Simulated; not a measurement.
LaSb: strain and displacement

```xyz
2
Lattice="0.0000 3.2450 3.2450 3.2450 0.0000 3.2450 3.2450 3.2450 0.0000" Properties=species:S:1:pos:R:3 pbc="T T T"
La    0.0000    0.0000    0.0000
Sb    3.2450    3.2450    3.2450
```

Atom numbers follow the list: La1, Sb2.

The cell is COD entry 1537613, as deposited and not checked against the literature; nothing was relaxed.

No spin–orbit coupling, which matters for the heavy atoms here.

All numbers below come from DFT, PBE, PAW with the program's default frozen-core files, scalar-relativistic.

The runs use a Γ-centred 10×10×10 k mesh, Fermi–Dirac smearing of 0.05 eV, cutoff 420 eV, no spin polarisation.

The unchanged cell is at 1.50 GPa.

In a metal, stresses and small energies carry noise from the k mesh.

x, y and z are the Cartesian axes of the cell as listed; fractional coordinates follow a strain, and an engineering shear is twice the off-diagonal strain component.

(1) With this change (z strained by +1 % at fixed volume), what becomes of the energy and stress?

(2) With this change (z strained by -4 % at fixed volume), what becomes of the energy and stress?

(3) With this change (atom 2 (Sb) moved by (0.2000, 0.0000, 0.0000) Å), what becomes of the energy and stress and forces?

(4) What force constant does this one finite step give for Sb2 along its displacement (all its periodic images move with it)?

Answers

(1) Energy change +2.0 meV/atom; stress change (xx, yy, zz, yz, xz, xy) 0.64, 0.64, -1.19, 0.00, 0.00, 0.00 GPa, compression positive.

(2) Energy change +36.1 meV/atom; stress change (xx, yy, zz, yz, xz, xy) -2.31, -2.31, 6.33, 0.00, 0.00, 0.00 GPa, compression positive.

(3) Energy change +39.4 meV/atom; stress change (xx, yy, zz, yz, xz, xy) 2.32, -0.24, -0.24, 0.00, 0.00, 0.00 GPa, compression positive; change of the force on Sb2 (-0.845, 0.000, 0.000) eV/Å.

(4) k = −ΔF·u/|u|² = 4.23 eV/Å², so the force pulls the atom back.

Run times: 4 timed runs behind this (inputs of 2 atoms) took 9.1 to 23 s of wall time each, on one thread of Arm Neoverse V2 (where recorded). Some hosts were shared, and the program was a development build.
